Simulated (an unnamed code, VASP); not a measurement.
One calculation of AlPt3, two programs

```
CELL_PARAMETERS angstrom
3.87585 0.00000 0.00000
0.00000 3.87585 0.00000
0.00000 0.00000 3.87585
ATOMIC_POSITIONS crystal
Al 0.00000 0.00000 0.00000
Pt 0.00000 0.50000 0.50000
Pt 0.50000 0.50000 0.00000
Pt 0.50000 0.00000 0.50000
```

Alike in both runs: functional PBEsol; k mesh 12 × 12 × 12; occupations fermi-dirac, width 0.15 eV; no spin polarisation.

The unnamed code relaxed the structure, and its values are those at the end. VASP's run is a single point on that final structure, the one shown.

|  | VASP | unnamed code |
| --- | --- | --- |
| version | VASP 6.6.1 | unnamed code |
| potentials or method | VASP PAW PBE potentials, release 64 (Al, Pt) | scalar-relativistic, plane waves, PAW |
| plane-wave cutoff (eV) | 520 | 420 |
| valence electrons in the cell | 33 | 57 |

|  | VASP | unnamed code | unnamed code less VASP |
| --- | --- | --- | --- |
| gap on the k mesh at the Fermi level (eV) | none | none | - |
| pressure (GPa) | -0.3 | 0.0 | +0.30 |

A gap of «none» marks a metal or a gap that the smearing closes. With one functional, cell and mesh, what is left measures potentials, basis and numerics. The two sets of potentials don't hold the same shells in valence.

Caveats: the PAW data sets were made with another functional, which shifts forces and pressure a little (VASP). Spin-orbit coupling is left out, which matters for the levels of Pt.
